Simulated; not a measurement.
Lattice dynamics at Γ of CaC₂ (I4/mmm)

Perturbation theory with PBEsol in a PAW code on the PBEsol cell, ground state and force constants on an 8×8×8 mesh. (Simulation; spin polarisation is off.)

The symmetry is I4/mmm (No. 139, tetragonal); a = 3.820 Å, c = 6.339 Å in the conventional setting, 15.42 Å³ an atom. Around Ca lie 10 C at 2.54–2.77 Å; around C lie 1 C at 1.26 Å and 5 Ca at 2.54–2.77 Å.

```cif
data_structure
_symmetry_space_group_name_H-M 'I4/mmm'
_symmetry_Int_Tables_number 139
_cell_length_a 3.8199
_cell_length_b 3.8199
_cell_length_c 6.3387
_cell_angle_alpha 90.000
_cell_angle_beta 90.000
_cell_angle_gamma 90.000
_cell_volume 92.49
loop_
_atom_site_label
_atom_site_type_symbol
_atom_site_symmetry_multiplicity
_atom_site_Wyckoff_symbol
_atom_site_fract_x
_atom_site_fract_y
_atom_site_fract_z
_atom_site_occupancy
Ca1 Ca 2 a 0.00000 0.00000 0.00000 1
C1 C 4 e 0.50000 0.50000 0.09936 1
```

Optical modes without the longitudinal term:
```
ω (cm⁻¹)  degeneracy  IR intensity, summed over the level ((D/Å)²/amu)
     233           2                                             17.23
     305           2                                              0.00
     316           1                                              6.31
    1863           1                                              0.00
```

All optical modes at Γ are real, from 233 to 1863 cm⁻¹ without the longitudinal term; this says nothing of other wave vectors. The long-range field leaves the highest mode where it is. Of the real levels 2 are infrared active, the strongest at 233 cm⁻¹.

The electronic dielectric tensor ε∞ is 3.80 along x and y, 4.97 along z. With the ions relaxed, ε⁰ is 11.1 along x and y, 7.9 along z. Born charges, averaged over directions: Ca +2.25, C -1.13 e.

For comparison, on the r2SCAN cell the mean ε∞ is 3.73 with r2SCAN (ground state on 8×8×8; least gap 1.66 eV), 3.96 with PBE.

Cost: 8 timed runs behind this took 2.1 to 62 s of wall time each (median 8.1 s), on 2 threads of Arm Neoverse V2. Of these: PBE band structure (3 atoms), 2.1 s; r2SCAN single point (3 atoms), 4.2 s; PBE relaxation (3 atoms), 4.3 s; PBEsol relaxation (3 atoms), 6.7 s; r2SCAN relaxation (3 atoms), 9.5 s; PBEsol phonon run, 39 s. Launch command: `dft run input.yaml --threads 2 --pin off --max-ram 2211MiB --backend cpu --events-out ev --progress --plain --runs-dir out`. This isn't a like-for-like benchmark. The hosts were shared, so the times are rough. The program was a development build.
